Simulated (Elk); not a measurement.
Along the shortest NdSb bond

```xyz
2
Lattice="4.1095 0.0000 0.0000 0.0000 4.1095 0.0000 0.0000 0.0000 3.4508" Properties=species:S:1:pos:R:3 pbc="T T T"
Nd    0.0000    0.0000    0.0000
Sb    2.0547    2.0547    1.7254
```

Atom numbers follow the list: Nd1, Sb2.

Structure from Materials Project entry mp-1213 (possibly hypothetical), not relaxed further.

Semilocal functionals without a Hubbard term describe localised f shells poorly; where the shell is localised, the real material differs.

Runs of this kind can end on a higher state of the open shell or of the magnetic order, so this needn't be the ground state of the method.

Spin–orbit coupling is left out, though it moves levels of the heavy atoms by tenths of an eV or more.

Computed with DFT, PBE, all-electron APW+lo, Dirac cores, scalar-relativistic bands (Elk 11.2.3 with local patches).

The runs use a Γ-centred 8×8×10 k mesh, Fermi–Dirac smearing of 0.0272 eV, R·Kmax = 8 on the mean sphere radius, lmax = 10, spin-polarised from start moments Nd1 up, ending with a cell moment of 3.63 μB; no run of a second program bears this one out, and levels, gaps and moments can depend on Elk's basis and start.

The line runs from the nucleus of Nd1 to its nearest neighbour, Sb2 or a periodic image of it, 3.379 Å away.

Sphere radii: Nd 2.80, Sb 2.60 bohr.

The ELF can kink where the line crosses a sphere's surface.

Rows next to the minimum are withheld:

| x (Å) | density (e/Å³) | ELF | spin density (μB/Å³) |
| --- | --- | --- | --- |
| 0.115 | 1030 | 0.74 | 6.92 |
| 0.229 | 104 | 0.34 | 11.3 |
| 0.344 | 51.1 | 0.83 | 6.97 |
| 0.458 | 16.5 | 0.59 | 3.45 |
| 0.573 | 6.41 | 0.40 | 1.67 |
| 0.687 | 3.5 | 0.59 | 0.826 |
| 0.802 | 2.13 | 0.79 | 0.422 |
| 0.916 | 1.29 | 0.82 | 0.222 |
| 1.031 | 0.767 | 0.73 | 0.12 |
| 1.146 | 0.46 | 0.52 | 0.0664 |
| 2.062 | 0.261 | 0.59 | -0.00754 |
| 2.177 | 0.335 | 0.52 | -0.0106 |
| 2.291 | 0.445 | 0.40 | -0.0134 |
| 2.406 | 0.636 | 0.29 | -0.0152 |
| 2.520 | 1.03 | 0.25 | -0.0148 |
| 2.635 | 1.99 | 0.32 | -0.0107 |
| 2.749 | 4.57 | 0.53 | -0.00315 |
| 2.864 | 11.1 | 0.72 | 0.000659 |
| 2.979 | 23.5 | 0.74 | -0.0152 |
| 3.093 | 39.7 | 0.21 | -0.0282 |
| 3.208 | 300 | 0.75 | -0.0153 |

(1) Where is the density lowest on the line, and how low?

Answers

(1) 0.15 e/Å³, about 1.60 Å from Nd1, where the ELF is 0.19.

Timing: the Elk run behind this (2 atoms in its input) took 8.6 min of wall time on one thread of Intel Xeon Platinum 8375C (Ice Lake). The command was `OMP_NUM_THREADS=1 elk`. The host was shared with other jobs.
